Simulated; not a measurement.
# Sr2TaN3: checks on the settings of a gradient run

More tests of how the quadrupolar parameters of Sr2TaN3 respond to changes of cell, atoms or settings. The cell is a computed entry of the Materials Project. Its positions were relaxed in an earlier run. Planned: a check of total_charge; a check of ecutwfc with kind.

Program: an electronic-structure code. Level of theory: DFT, PBE, plane-wave PAW, default files, scalar-relativistic, as far as a step names no other. These are calculated values, not measurements.

## (1) The starting structure

Symmetry: C2/c, No. 15, monoclinic system. The conventional cell has a = 6.022 Å, b = 11.290 Å, c = 12.619 Å, α = 90.00°, β = 92.28°, γ = 90.00°. Sr (site symmetry 1) is surrounded by 3 N at 2.60 to 2.64 Å. Sr (site symmetry 1) has 6 N at 2.60 to 2.87 Å as nearest neighbours. Ta (site symmetry 1) is surrounded by 4 N at 1.90 to 1.99 Å. Around N (site symmetry 2) lie 2 Ta at 1.97 Å. N (site symmetry 2) is surrounded by 2 Ta at 1.99 Å and 2 Sr at 2.80 Å. N (site symmetry 1) is surrounded by 1 Ta at 1.92 Å and 3 Sr at 2.60 to 2.65 Å. N (site symmetry 1) is surrounded by 1 Ta at 1.90 Å and 4 Sr at 2.61 to 2.80 Å.

Structure file:

```xyz
24
Lattice="3.0112 -5.6450 0.0000 3.0112 5.6450 0.0000 -0.5029 0.0000 12.6089" Properties=species:S:1:pos:R:3 pbc="T T T"
Sr    1.2235    2.2730    8.0766
Sr    3.9353   -1.3080   11.6443
Sr    4.1867    1.3080    5.3398
Sr    1.5843    1.3080    0.9647
Sr    4.2961   -2.2730    4.5324
Sr    1.4749   -2.2730    1.7721
Sr    4.0446    2.2730   10.8368
Sr    1.3328   -1.3080    7.2691
Ta    0.9907    0.0211   10.5444
Ta    4.2774    0.0211    8.3690
Ta    4.5288   -0.0211    2.0645
Ta    1.2421   -0.0211    4.2399
N     2.8855   -0.0182    3.1522
N     2.6340    0.0182    9.4567
N     2.8855   -4.7079    3.1522
N     2.6340    4.7079    9.4567
N     4.9368   -1.8374    1.5802
N     0.8342   -1.8374    4.7243
N     0.5827    1.8374   11.0287
N     4.6854    1.8374    7.8846
N     1.5107    1.0542    5.7845
N     1.2592   -1.0542   12.0890
N     4.0088   -1.0542    6.8244
N     4.2603    1.0542    0.5199
```

The earlier run gave: gap on the mesh 2.52 eV, largest force 0.229 eV/Å, pressure 1.3 GPa.

The printed gradients, by site:

| site | atoms | first shell | V_zz (10²¹ V/m²) | η | C_Q (MHz) |
| --- | --- | --- | --- | --- | --- |
| Sr1 | 1, 5, 6, 7 | 3 N at 2.60–2.64 Å; also 3 N at 3.00–3.13 Å | -3.04 | 0.45 | -22.4 (⁸⁷Sr) |
| Sr2 | 2, 3, 4, 8 | 6 N at 2.60–2.87 Å | -4.33 | 0.95 | -32.0 (⁸⁷Sr) |
| Ta | 9, 10, 11, 12 | 4 N at 1.90–1.99 Å | -13.29 | 0.79 | -1019 (¹⁸¹Ta) |
| N13 | 13, 14 | 2 Ta at 1.97 Å, angle 180°; also 4 Sr at 2.87–3.00 Å | -2.16 | 0.61 | -1.07 (¹⁴N) |
| N15 | 15, 16 | 2 Ta at 1.99 Å, angle 123°; also 4 Sr at 2.80–3.13 Å | -2.63 | 0.36 | -1.30 (¹⁴N) |
| N17 | 17, 18, 19, 20 | 1 Ta at 1.92 Å; also 4 Sr at 2.60–3.05 Å | -2.96 | 0.66 | -1.46 (¹⁴N) |
| N21 | 21, 22, 23, 24 | 1 Ta at 1.90 Å; also 4 Sr at 2.61–2.80 Å | -2.77 | 0.73 | -1.37 (¹⁴N) |

Conventions: |V_zz| ≥ |V_yy| ≥ |V_xx|, η = (V_xx − V_yy)/V_zz, C_Q = eQV_zz/h. Quadrupole moments are those of Pyykkö's year-2017 table.

## (2) Trying other settings (total_charge = -1)

Input file input.yaml:

```yaml
crystal:
  lattice:
    - [3.0112281722, -5.64496888, 0.0]
    - [3.0112281722, 5.64496888, 0.0]
    - [-0.5029303692, 0.0, 12.6089245466]
  atoms:
    - { symbol: Sr, position: [0.05530949, 0.45797509, 0.640544] }
    - { symbol: Sr, position: [0.84640114, 0.61469913, 0.92349448] }
    - { symbol: Sr, position: [0.61469913, 0.84640114, 0.42349448] }
    - { symbol: Sr, position: [0.15359886, 0.38530087, 0.07650552] }
    - { symbol: Sr, position: [0.94469051, 0.54202491, 0.359456] }
    - { symbol: Sr, position: [0.45797509, 0.05530949, 0.140544] }
    - { symbol: Sr, position: [0.54202491, 0.94469051, 0.859456] }
    - { symbol: Sr, position: [0.38530087, 0.15359886, 0.57650552] }
    - { symbol: Ta, position: [0.23246808, 0.23619994, 0.83626405] }
    - { symbol: Ta, position: [0.76380006, 0.76753192, 0.66373595] }
    - { symbol: Ta, position: [0.76753192, 0.76380006, 0.16373595] }
    - { symbol: Ta, position: [0.23619994, 0.23246808, 0.33626405] }
    - { symbol: "N", position: [0.50160955, 0.49839045, 0.25] }
    - { symbol: "N", position: [0.49839045, 0.50160955, 0.75] }
    - { symbol: "N", position: [0.91699645, 0.08300355, 0.25] }
    - { symbol: "N", position: [0.08300355, 0.91699645, 0.75] }
    - { symbol: "N", position: [0.99294431, 0.6674585, 0.12532263] }
    - { symbol: "N", position: [0.3325415, 0.00705569, 0.37467737] }
    - { symbol: "N", position: [0.00705569, 0.3325415, 0.87467737] }
    - { symbol: "N", position: [0.6674585, 0.99294431, 0.62532263] }
    - { symbol: "N", position: [0.19577775, 0.38253518, 0.45876589] }
    - { symbol: "N", position: [0.38253518, 0.19577775, 0.95876589] }
    - { symbol: "N", position: [0.80422225, 0.61746482, 0.54123411] }
    - { symbol: "N", position: [0.61746482, 0.80422225, 0.04123411] }
kpoints:
  mp_grid: { grid: [4, 4, 2] }
scf:
  occupations: { method: fermi_dirac, width: 0.02 }
hamiltonian:
  xc: pbe
  pseudopotentials: { kind: paw }
output:
  forces: true
  stress: true
  populations: true
  efg:
    quadrupole_moments_barn: { Sr: 0.305, Ta: 3.17, "N": 0.02044 }
    contact_densities: true
  write_density: true
  write_potential: true
  elf: true
  volumetric_format: npy
total_charge: -1
```

On the command line:

```sh
$ dft run input.yaml --threads 4 --pin off --max-ram 8192MiB --backend cpu --events-out ev --progress --plain --runs-dir out
```

The program printed:

```text
Warning: RAYON_NUM_THREADS=4 ignored (pool sized by the plan → 4); use --threads N
Sr, Ta: output.efg is read without spin–orbit coupling, which moves field gradients at and beside such atoms by some per cent and up to a factor of two; PAW files take it under magnetization.noncollinear and magnetization.spin_orbit
Engine: dft, x86_64-unknown-linux-gnu
Pseudopotentials: kind: paw
Pseudopotential: Sr, paw, valence charge 10, recommended cutoff 420 eV (normal), Sr.paw
Pseudopotential: Ta, paw, valence charge 13, recommended cutoff 420 eV (normal), Ta.paw
Pseudopotential: N, paw, valence charge 5, recommended cutoff 420 eV (normal), N.paw
Functional definition: PBE
  parameter kappa = 0.804
  parameter beta = 0.06672455060314922
  exchange = pbe_x(kappa = kappa, mu = beta*pi^2/3)
  correlation = pbe_c(beta = beta)
Crystal: 24 atoms, lattice volume = 428.660 Å³
Basis set: ecut = 420 eV, 8357 PW (Γ), exchange–correlation on 90×90×180 points (8 copies of the dense FFT grid, shifted against one another)
Bands: 121, of which v1, the nominal top of the filled ones, is band 97 counted from 1 (96 counted from 0)
Symmetry: 4 space group operations
Space group: C2/c (ITA 15), of the structure as read, at distance tolerance 7.5e-5 Å
k-points: 14 of 32
Non-local potential: Sr, projectors of the file, l = 0: 3, l = 1: 2, l = 2: 2
Non-local potential: Ta, projectors of the file, l = 0: 3, l = 1: 2, l = 2: 2, l = 3: 1
Non-local potential: N, projectors of the file, l = 0: 2, l = 1: 2, l = 2: 1
PAW form: soft (Blöchl's): semilocal exchange-correlation on the pseudo side does not see the compensation charge
PAW one-centre angular grid: Sr, 110 points (default); XC on 64 Gauss nodes
PAW one-centre angular grid: Ta, 590 points (default); XC on 64 Gauss nodes
PAW one-centre angular grid: N, 110 points (default); XC on 64 Gauss nodes
Initial density: superposition of atomic densities (neutral atoms scaled as one to the charged cell's electrons: chi_scale 0, normalization atom), corrected by the library's trained network
Initial wavefunctions: pseudopotential atomic-orbital guess
Functional: x = pbe(κ = 0.804, μ = 0.2195149727645171), c = pbe(β = 0.06672455060314922)
SCF iter   1: F=—  HF=-72706.761188 eV  |F-HF|=—  |Δ(HF+E_count)|=         —  Δρ=8.55e-3  dr2=6.38e-1  ethr=1.77e-3  ⟨swp⟩=8.5  Hψ=8533  notcnv=0  defer=50
preconditioner: auto → Kerker (q_TF=auto, 2.389 Å⁻¹)  [metal: Δε(μ)=0.016 eV  Ē_g=12.463 eV  σ=0.020 eV  W_gap=0.19  n_scr=102 (ndim 8)  ℏωp=21.6 eV  f_vac=0.003  D(μ)=9.41/eV (n_scr^D=52)]
SCF iter   2: F=—  HF=-72706.634923 eV  |F-HF|=—  |Δ(HF+E_count)|=   1.26e-1  Δρ=4.10e-3  dr2=1.73e-1  ethr=3.31e-4  ⟨swp⟩=3.0  Hψ=2161  notcnv=0  defer=213
SCF iter   3: F=—  HF=-72706.595834 eV  |F-HF|=—  |Δ(HF+E_count)|=   3.91e-2  Δρ=1.69e-3  dr2=2.11e-2  ethr=8.95e-5  ⟨swp⟩=3.0  Hψ=2236  notcnv=0  defer=213
SCF iter   4: F=—  HF=-72706.593529 eV  |F-HF|=—  |Δ(HF+E_count)|=   2.30e-3  Δρ=6.90e-4  dr2=3.16e-3  ethr=1.09e-5  ⟨swp⟩=2.1  Hψ=2247  notcnv=0  defer=213
SCF iter   5: F=—  HF=-72706.594166 eV  |F-HF|=—  |Δ(HF+E_count)|=   6.37e-4  Δρ=2.09e-4  dr2=4.45e-4  ethr=1.63e-6  ⟨swp⟩=2.6  Hψ=2485  notcnv=0  defer=213
SCF iter   6: F=—  HF=-72706.594275 eV  |F-HF|=—  |Δ(HF+E_count)|=   1.08e-4  Δρ=1.17e-4  dr2=9.05e-5  ethr=2.30e-7  ⟨swp⟩=2.0  Hψ=2061  notcnv=0  defer=213
SCF iter   7: F=—  HF=-72706.594163 eV  |F-HF|=—  |Δ(HF+E_count)|=   1.12e-4  Δρ=7.75e-5  dr2=3.32e-5  ethr=4.69e-8  ⟨swp⟩=2.0  Hψ=2376  notcnv=0  defer=213
SCF iter   8: F=—  HF=-72706.594159 eV  |F-HF|=—  |Δ(HF+E_count)|=   3.31e-6  Δρ=2.00e-5  dr2=4.33e-6  ethr=1.72e-8  ⟨swp⟩=2.0  Hψ=2153  notcnv=0  defer=213
SCF iter   9: F=—  HF=-72706.594159 eV  |F-HF|=—  |Δ(HF+E_count)|=   6.28e-8  Δρ=1.16e-5  dr2=1.24e-6  ethr=2.24e-9  ⟨swp⟩=2.0  Hψ=2155  notcnv=0  defer=213
SCF iter  10: F=—  HF=-72706.594159 eV  |F-HF|=—  |Δ(HF+E_count)|=   9.11e-8  Δρ=7.30e-6  dr2=3.01e-7  ethr=6.41e-10  ⟨swp⟩=2.0  Hψ=2109  notcnv=0  defer=213
SCF iter  11: F=-72706.594159 eV  HF=-72706.594159 eV  |F-HF|=1.35e-9  |Δ(HF+E_count)|=   1.08e-8  Δρ=1.55e-6  dr2=2.28e-8  ethr=5.18e-11  ⟨swp⟩=18.2  Hψ=14751  notcnv=0
SCF 1 converged in 11 iterations: F = -72706.594159 eV  dr2 = 2.28e-8
SCF converged after 11 iterations
Free energy (F): -72706.594159 eV
Harris-Foulkes:  -72706.594159 eV  (|F-HF|=1.35e-9)
Internal energy: -72706.582916 eV  (E = F + TS)
E sigma→0 (E₀):  -72706.588537 eV
Entropy (-TS):   -0.011244 eV (-0.468 meV/atom)
Fermi energy:    11.493922 eV
--- Per-component energies (eV) ---
  E_band       = -1324.094814
  E_kinetic    = 5001.207324
  E_local      = -11555.509681  (includes V_loc(G=0)·N_el)
  E_nonlocal   = 2231.769745
  E_hartree    = 3526.726050
  E_xc         = -2996.305718
  E_vxc        = -3047.604981  (∫ρ·V_xc dr)
  E_paw        = -56671.668325  (= ΣΔE_a)
  E_vpaw       = -1007.410657  (= ΣTr[D̂ρ^β])
  E_aug_tail   = 0.001611  (compensation charges beyond the density's cutoff)
  E_ewald      = -12242.803922
  E_smearing   = -0.011244  (= −TS)
  E_closure    = 0.000000  (closes the sum)
  E_deformation_potential = -17.713194  (in the stress; not in F)
  Σ components = -72706.594159   (vs F -72706.594159, Δ=0.00e0)
--- Forces (eV/Å), atoms counted from 1 ---
  atom   1  Sr     0.01835758    -0.06694646    -0.07089573
  atom   2  Sr    -0.08756970     0.06754462    -0.03164316
  atom   3  Sr    -0.08756970    -0.06754462    -0.03164316
  atom   4  Sr     0.08756970    -0.06754462     0.03164316
  atom   5  Sr    -0.01835758     0.06694646     0.07089573
  atom   6  Sr     0.01835758     0.06694646    -0.07089573
  atom   7  Sr    -0.01835758    -0.06694646     0.07089573
  atom   8  Sr     0.08756970     0.06754462     0.03164316
  atom   9  Ta    -0.13537491     0.00736809    -0.09630701
  atom  10  Ta     0.13537491     0.00736809     0.09630701
  atom  11  Ta     0.13537491    -0.00736809     0.09630701
  atom  12  Ta    -0.13537491    -0.00736809    -0.09630701
  atom  13  N     -0.00000000    -0.00177758     0.00000000
  atom  14  N      0.00000000     0.00177758     0.00000000
  atom  15  N      0.00000000     0.43632295     0.00000000
  atom  16  N     -0.00000000    -0.43632295     0.00000000
  atom  17  N     -0.00269636    -0.38611205    -0.08676768
  atom  18  N      0.00269636    -0.38611205     0.08676768
  atom  19  N      0.00269636     0.38611205     0.08676768
  atom  20  N     -0.00269636     0.38611205    -0.08676768
  atom  21  N      0.08149275     0.24551554     0.31024677
  atom  22  N      0.08149275    -0.24551554     0.31024677
  atom  23  N     -0.08149275    -0.24551554    -0.31024677
  atom  24  N     -0.08149275     0.24551554    -0.31024677
  max |Σ_I F_I| component: 4.16e-17 eV/Å
--- Stress (GPa, compression-positive) ---
       -0.668545       0.000000      -0.061700
        0.000000      -0.253143       0.000000
       -0.061700       0.000000      -0.359304
  P = ⅓ Tr σ = -0.4270 GPa (-4.270 kbar)
--- PAW observables at the nuclei: V_zz in 10²¹ V/m², potentials from the cell's mean, atoms counted from 1 ---
  atom   1  Sr V_zz =    -2.869897   η = 0.4092   by run symmetry: allowed   C_q = -21.1651 MHz
            electrostatic potential = -5511.281210 V   contact ρ = 401067.324866 e/Å³
  atom   2  Sr V_zz =    -4.207800   η = 0.9637   by run symmetry: allowed   C_q = -31.0320 MHz
            electrostatic potential = -5511.789185 V   contact ρ = 401065.968968 e/Å³
  atom   3  Sr V_zz =    -4.207800   η = 0.9637   by run symmetry: allowed   C_q = -31.0320 MHz
            electrostatic potential = -5511.789185 V   contact ρ = 401065.968968 e/Å³
  atom   4  Sr V_zz =    -4.207800   η = 0.9637   by run symmetry: allowed   C_q = -31.0320 MHz
            electrostatic potential = -5511.789185 V   contact ρ = 401065.968968 e/Å³
  atom   5  Sr V_zz =    -2.869897   η = 0.4092   by run symmetry: allowed   C_q = -21.1651 MHz
            electrostatic potential = -5511.281210 V   contact ρ = 401067.324866 e/Å³
  atom   6  Sr V_zz =    -2.869897   η = 0.4092   by run symmetry: allowed   C_q = -21.1651 MHz
            electrostatic potential = -5511.281210 V   contact ρ = 401067.324866 e/Å³
  atom   7  Sr V_zz =    -2.869897   η = 0.4092   by run symmetry: allowed   C_q = -21.1651 MHz
            electrostatic potential = -5511.281210 V   contact ρ = 401067.324866 e/Å³
  atom   8  Sr V_zz =    -4.207800   η = 0.9637   by run symmetry: allowed   C_q = -31.0320 MHz
            electrostatic potential = -5511.789185 V   contact ρ = 401065.968968 e/Å³
  atom   9  Ta V_zz =   -11.497834   η = 0.9972   by run symmetry: allowed   C_q = -881.3120 MHz
            electrostatic potential = -14488.893193 V   contact ρ = 8154586.786174 e/Å³
  atom  10  Ta V_zz =   -11.497834   η = 0.9972   by run symmetry: allowed   C_q = -881.3120 MHz
            electrostatic potential = -14488.893193 V   contact ρ = 8154586.786174 e/Å³
  atom  11  Ta V_zz =   -11.497834   η = 0.9972   by run symmetry: allowed   C_q = -881.3120 MHz
            electrostatic potential = -14488.893193 V   contact ρ = 8154586.786174 e/Å³
  atom  12  Ta V_zz =   -11.497834   η = 0.9972   by run symmetry: allowed   C_q = -881.3120 MHz
            electrostatic potential = -14488.893193 V   contact ρ = 8154586.786174 e/Å³
  atom  13  N  V_zz =    -2.258875   η = 0.5340   by run symmetry: allowed   C_q = -1.1164 MHz
            electrostatic potential = -517.676459 V   contact ρ = 1415.337947 e/Å³
  atom  14  N  V_zz =    -2.258875   η = 0.5340   by run symmetry: allowed   C_q = -1.1164 MHz
            electrostatic potential = -517.676459 V   contact ρ = 1415.337947 e/Å³
  atom  15  N  V_zz =    -2.529563   η = 0.3282   by run symmetry: allowed   C_q = -1.2502 MHz
            electrostatic potential = -517.693777 V   contact ρ = 1415.590667 e/Å³
  atom  16  N  V_zz =    -2.529563   η = 0.3282   by run symmetry: allowed   C_q = -1.2502 MHz
            electrostatic potential = -517.693777 V   contact ρ = 1415.590667 e/Å³
  atom  17  N  V_zz =    -2.961130   η = 0.6237   by run symmetry: allowed   C_q = -1.4635 MHz
            electrostatic potential = -518.484487 V   contact ρ = 1416.249836 e/Å³
  atom  18  N  V_zz =    -2.961130   η = 0.6237   by run symmetry: allowed   C_q = -1.4635 MHz
            electrostatic potential = -518.484487 V   contact ρ = 1416.249836 e/Å³
  atom  19  N  V_zz =    -2.961130   η = 0.6237   by run symmetry: allowed   C_q = -1.4635 MHz
            electrostatic potential = -518.484487 V   contact ρ = 1416.249836 e/Å³
  atom  20  N  V_zz =    -2.961130   η = 0.6237   by run symmetry: allowed   C_q = -1.4635 MHz
            electrostatic potential = -518.484487 V   contact ρ = 1416.249836 e/Å³
  atom  21  N  V_zz =    -2.767142   η = 0.7242   by run symmetry: allowed   C_q = -1.3676 MHz
            electrostatic potential = -518.439392 V   contact ρ = 1416.345493 e/Å³
  atom  22  N  V_zz =    -2.767142   η = 0.7242   by run symmetry: allowed   C_q = -1.3676 MHz
            electrostatic potential = -518.439392 V   contact ρ = 1416.345493 e/Å³
  atom  23  N  V_zz =    -2.767142   η = 0.7242   by run symmetry: allowed   C_q = -1.3676 MHz
            electrostatic potential = -518.439392 V   contact ρ = 1416.345493 e/Å³
  atom  24  N  V_zz =    -2.767142   η = 0.7242   by run symmetry: allowed   C_q = -1.3676 MHz
            electrostatic potential = -518.439392 V   contact ρ = 1416.345493 e/Å³
--- Band table (eV; the first three rows and the last of 14) ---
  k-point 0: bands = ["-57.4792", "-57.4792", "-57.4768", "-57.4768", "-24.9665", "-24.9587", "-24.9502", "-24.9413", "-24.5455", "-24.5357", "-24.5167", "-24.5062", "-24.3209", "-24.3205", "-24.2631", "-24.2613", "-24.2531", "-24.2488", "-24.2142", "-24.2064", "-24.2061", "-24.2045", "-24.1948", "-24.1873", "-7.2964", "-7.2894", "-7.2620", "-7.2555", "-7.1994", "-7.1953", "-7.1451", "-7.1031", "-7.1007", "-7.0372", "-7.0081", "-6.9004", "-6.8976", "-6.8534", "-6.7719", "-6.7158", "-6.6932", "-6.6756", "-6.6670", "-6.6275", "-6.6262", "-6.5994", "-6.5390", "-6.5121", "-4.2681", "-3.9926", "-3.5639", "-3.5561", "-2.8253", "-2.6918", "-2.6343", "-2.5471", "-2.4739", "-2.4444", "-2.3550", "-2.2807", "5.1428", "5.1530", "5.3206", "5.3983", "5.6407", "5.6569", "5.8539", "5.9095", "6.0079", "6.0176", "6.3541", "6.4864", "6.5385", "6.8180", "6.9251", "6.9432", "6.9794", "7.0692", "7.2336", "7.3124", "7.3233", "7.6455", "7.6595", "7.7207", "7.8571", "7.8622", "7.9712", "7.9810", "8.0784", "8.1947", "8.2127", "8.4151", "8.5207", "8.6405", "8.6505", "8.7516", "11.3252", "11.4913", "11.5941", "12.0698", "12.0956", "12.1437", "12.3470", "12.4051", "12.7516", "12.9803", "12.9935", "13.1171", "13.1383", "13.2820", "13.5081", "13.5735", "13.6757", "13.6956", "13.9047", "14.0917", "14.2815", "14.3180", "14.3449", "14.3801", "14.4030"]
[... 3 lines left out ...]
--- Löwdin populations: 24 sites ---
  site symbol       q [e]
     0     Sr      8.3824
     1     Sr      8.3695
     2     Sr      8.3695
     3     Sr      8.3695
     4     Sr      8.3824
     5     Sr      8.3824
     6     Sr      8.3824
     7     Sr      8.3695
     8     Ta     12.1443
     9     Ta     12.1443
    10     Ta     12.1443
    11     Ta     12.1443
    12      N      6.0361
    13      N      6.0361
    14      N      6.0617
    15      N      6.0617
    16      N      6.2691
    17      N      6.2691
    18      N      6.2691
    19      N      6.2691
    20      N      6.2291
    21      N      6.2291
    22      N      6.2291
    23      N      6.2291
  spilling = 0.016719 (of n_electrons = 193.000000)
```

Wall time 18 s (4 threads of an x86-64 CPU, shared host); peak memory 1.7 GiB.

State: no gap over 0.1 eV on the mesh, largest force 0.436 eV/Å, pressure -0.4 GPa. The extra charge sits in the bands of this small cell, so the Fermi level lies in a band.

Beside the values of step 1 (V_zz in 10²¹ V/m²):

```
site          atoms  V_zz, PBE  V_zz, total_charge -1  η, PBE  η, total_charge -1
 Sr1     1, 5, 6, …      -3.04                  -2.87    0.45                0.41
 Sr2     2, 3, 4, …      -4.33                  -4.21    0.95                0.96
  Ta   9, 10, 11, …     -13.29                 -11.50    0.79                1.00
 N13         13, 14      -2.16                  -2.26    0.61                0.53
 N15         15, 16      -2.63                  -2.53    0.36                0.33
 N17  17, 18, 19, …      -2.96                  -2.96    0.66                0.62
 N21  21, 22, 23, …      -2.77                  -2.77    0.73                0.72
```

The sizes of the gradients above 0.15 moved by 4 % in the median, 13 % at the site that moves most (small gradients counted from 0.15; Ta, -13.29 to -11.50).

Density in a lattice plane of the grid's cell (edges 6.40 and 12.62 Å, at 0.383 of the third edge), which holds Sr and N.

Ten even steps from '0' (0.02 e/Å³) to '9' (3.38 e/Å³):
```
110000000000
751000000001
652341000001
010132100000
000014200000
320001100001
761000000004
640000000002
000000000000
015400000000
029910000000
012310000011
000241000132
000122100000
000014200000
000001100000
012100000000
177500000000
177500000000
011000000000
```
Columns run along the first of these edges and rows up along the second, over one cell in 12 and 20 even steps from the bottom left corner. Atoms in the plane (fractional): Sr at (0.15, 0.08), N at (0.20, 0.46).

ELF in the same plane.

Ten even steps from '0' (0.02) to '9' (0.86):
```
863137730105
887112411119
885461100039
872235740026
000279972000
981178741007
797011000029
993000101119
214610102401
399971013410
393683000000
179731000386
112452110798
000235740264
011279961000
000168840000
078403300120
784930000130
795920210010
057205630000
```
Columns run along the first of these edges and rows up along the second, over one cell in 12 and 20 even steps from the bottom left corner. Atoms in the plane (fractional): Sr at (0.15, 0.08), N at (0.20, 0.46).

Both are smooth fields of the valence electrons: close to the nuclei they are not physical.

Outside the cores ELF peaks at 0.87 in the shell around N, 0.6 Å from N; 0.87 beside N, off the lines to its neighbours, 0.7 Å from N.

[end of part 1 of 2]
